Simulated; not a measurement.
**MgO at several levels of theory**

One geometry, relaxed with PBE, and single points on it; plane waves with PAW potentials, scalar-relativistic unless the row names spin-orbit coupling. No spin polarisation. Meshes are on the primitive cell of 2 atoms. Gaps are the least over mesh and band path; pressure is positive in compression. Smearing is Gaussian, 0.02 eV. Stresses of the hybrids are converged loosely, to a few tenths of a GPa.

```
Mg O
1.0
     0.00000    2.12685    2.12685
     2.12685    0.00000    2.12685
     2.12685    2.12685    0.00000
Mg O
1 1
Direct
  0.00000 0.00000 0.00000
  0.50000 0.50000 0.50000
```

```tsv
level	cutoff (eV)	k mesh	gap (eV)	pressure (GPa)	rough cost with bands (core-min)
HSE06	420	8×8×8	6.17	-5.7	1.8
```

Problem. What does PBE0 give on the same cell?

Solution.
```tsv
level	cutoff (eV)	k mesh	gap (eV)	pressure (GPa)	rough cost with bands (core-min)
PBE0	420	8×8×8	6.91	-5.7	1.7
```

Hardware for the timed runs behind this: 2 threads of Arm Neoverse V1. The hosts were shared with other jobs. The program was a development build.
